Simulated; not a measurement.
**GeSe2O6, one structure, two calculations**

Cell: a Materials Project structure (computed, not necessarily an observed phase), taken as it stands.

```cif
data_GeSe2O6
_symmetry_space_group_name_H-M 'Pa-3'
_symmetry_Int_Tables_number 205
_cell_length_a 7.7981
_cell_length_b 7.7981
_cell_length_c 7.7981
_cell_angle_alpha 90.000
_cell_angle_beta 90.000
_cell_angle_gamma 90.000
loop_
_atom_site_label
_atom_site_type_symbol
_atom_site_symmetry_multiplicity
_atom_site_Wyckoff_symbol
_atom_site_fract_x
_atom_site_fract_y
_atom_site_fract_z
Ge Ge 4 b 0.5000 0.5000 0.5000
Se Se 8 c 0.8301 0.6699 0.3301
O O 24 d 0.7389 0.5285 0.4725
```

One atom of each set is listed.

First run. Level of theory: DFT, PBE, plane waves and PAW, scalar-relativistic, 420 eV cutoff, Γ-centred 3×3×3 k-points, Fermi–Dirac smearing 0.02 eV.

```json
{"site": "Ge", "V_zz (10²¹ V/m²)": "0.43", "η": "0.00"}
{"site": "Se", "V_zz (10²¹ V/m²)": "-32.0", "η": "0.00"}
{"site": "O", "V_zz (10²¹ V/m²)": "14.33", "η": "0.49"}
```

Second run. The same atoms and settings, except that the cutoff is 550 eV.

**Question.** What does the second run give?

**Answer.** 

| site | V_zz | η | change of V_zz |
| --- | --- | --- | --- |
| Ge | 0.44 | 0.00 | +0.01 |
| Se | -32.0 | 0.00 | 0.00 |
| O | 14.35 | 0.49 | +0.02 |

No V_zz moves by more than 0.03.

At this cell the PBE pressure is 6 GPa, so with PBE the cell would grow if it were relaxed. The entry's cell may itself be off. The largest force is 0.6 eV/Å, so the atoms aren't at the calculated equilibrium and relaxing them would move these values.

Time and hardware: of two timed runs behind this (inputs of 36 atoms), the shorter needed 52 s of wall time and the longer 72 s, on one thread of Arm Neoverse V1. Launch command: `dft run input.yaml --threads 1 --pin off --max-ram 2560MiB --backend cpu --events-out ev --progress --plain --runs-dir out`. The hosts were shared, so the times are rough. The program was a development build.
